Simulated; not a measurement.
## GdCo3B2

The computed numbers are results of PBE, scalar-relativistic (collinear spin) in a plane-wave PAW code at 420 eV, Γ-centred 6×6×10 mesh, 0.05 eV Gaussian smearing. The datasets are the program's generated set soft_2.

Space group P6/mmm (No. 191). a = 5.029 Å, b = 5.029 Å, c = 3.008 Å, α = 90.00°, β = 90.00°, γ = 120.00°
```
atom  site  symmetry       x       y       z
  Gd    1a     6/mmm  0.0000  0.0000  0.0000
  Co    3g       mmm  0.5000  0.0000  0.5000
   B    2c      -6m2  0.3333  0.6667  0.0000
```

The chain of runs began from a cell as deposited in COD, expanded in volume.

Magnetic state: ferromagnetic, site spin moments Gd 6.93 μB.

Which orbitals carry the states at the Fermi level, and how many states are there?

Within 0.1 eV of it: Co 3d 70 %, B 2p 14 %, Gd 5d 8 % (shares among the projected shells). The density of states at the Fermi level is about 3.7 states/eV per cell, averaged over 0.3 eV.

Density of states (tetrahedra, averaged over 0.3 eV; states/eV per cell of 6 atoms; energy in eV from the Fermi level):

| E (eV) | DOS |
| --- | --- |
| -7.60 | 1.5 |
| -7.30 | 1.9 |
| -7.00 | 2.1 |
| -6.70 | 0.4 |
| -6.40 | 0.3 |
| -6.10 | 0.4 |
| -5.80 | 0.5 |
| -5.50 | 0.9 |
| -5.20 | 1.6 |
| -4.90 | 2.1 |
| -4.60 | 2.6 |
| -4.30 | 3.5 |
| -4.00 | 4.2 |
| -3.70 | 13.5 |
| -3.40 | 15.9 |
| -3.10 | 8.2 |
| -2.80 | 7.6 |
| -2.50 | 7.6 |
| -2.20 | 7.9 |
| -1.90 | 5.3 |
| -1.60 | 5.7 |
| -1.30 | 7.8 |
| -1.00 | 13.1 |
| -0.70 | 10.3 |
| -0.40 | 7.4 |
| -0.10 | 4.3 |
| 0.20 | 2.6 |
| 0.50 | 2.0 |
| 0.80 | 2.7 |
| 1.10 | 4.3 |
| 1.40 | 10.2 |
| 1.70 | 17.2 |
| 2.00 | 5.6 |
| 2.30 | 2.6 |
| 2.60 | 2.0 |
| 2.90 | 1.6 |
| 3.20 | 1.4 |
| 3.50 | 1.4 |
| 3.80 | 1.2 |
| 4.10 | 2.0 |
| 4.40 | 3.2 |
| 4.70 | 3.4 |
| 5.00 | 2.7 |
| 5.30 | 2.8 |
| 5.60 | 2.6 |
| 5.90 | 2.6 |

Without a U the 4f levels of Gd lie too near the Fermi level, so their share of the states there, and what hangs on it, is overstated. No spin–orbit coupling, a notable omission for heavy elements. The run wasn't fully tested for a lower electronic state. Site moments are of spin, integrated over atomic spheres.

The run behind this (6 atoms in its input, 2 SCF iterations) took 25 s of wall time on 4 threads of Intel Xeon Gold 6455B (Sapphire Rapids), with a peak memory of 0.98 GiB. The command was `dft run input.yaml --threads 4 --pin off --max-ram 8192MiB --backend cpu --events-out ev --progress --plain --runs-dir out`. The host was shared, so the time is rough. The program was a development build.
